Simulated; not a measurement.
LuNi2B2C:

```
Lu Ni C B
1.0
    -1.73301    1.73301    5.27319
     1.73301   -1.73301    5.27319
     1.73301    1.73301   -5.27319
Lu Ni C B
1 2 1 2
Cartesian
  0.0000 0.0000 0.0000
  1.7330 0.0000 2.6366
  0.0000 1.7330 2.6366
  0.0000 0.0000 5.2732
  0.0000 0.0000 6.7600
  0.0000 0.0000 3.7863
```

The cell is a database's computed one.

Base run:

* Program: an electronic-structure code
* Functional: PBE
* Potentials or basis: built-in PAW
* Cutoff: 420 eV (not typed: the program's choice for these potentials)
* k mesh: 9 × 9 × 9
* Occupations: fermi-dirac, width 0.05 eV
* Spin: collinear spin, ferromagnetic start
* Starting moments: [0.0, 1.0, 1.0, 0.0, 0.0, 0.0] μB
* Fixed moment: 2 μB

Its results: pressure 3.2 GPa; site moments Lu +0.09; Ni +0.56; C +0.06; B +0.04 μB; largest force 0.448 eV/Å.

Problem. The run is repeated on the same cell with these changes: fixed moment from 2 μB to 0.5 μB; moments at the start from [0.0, 1.0, 1.0, 0.0, 0.0, 0.0] to [0.0, 0.25, 0.25, 0.0, 0.0, 0.0]. What comes out?

Solution. Pressure 0.9 GPa; site moments Lu +0.02; Ni +0.15; C +0.01; B +0.01 μB; largest force 0.104 eV/Å.

Caveats: the total moment is fixed, so each spin has its own Fermi level; the thresholds are loose for stress.

Cost: of two timed runs behind this (PBE single point; inputs of 6 atoms), the shorter took 19 s of wall time and the longer 28 s, on 2 threads of Arm Neoverse V2. Launch command: `dft run input.yaml --threads 2 --pin off --max-ram 5632MiB --backend cpu --events-out ev --progress --plain --runs-dir out`. The hosts were shared with other jobs. The program was a development build.
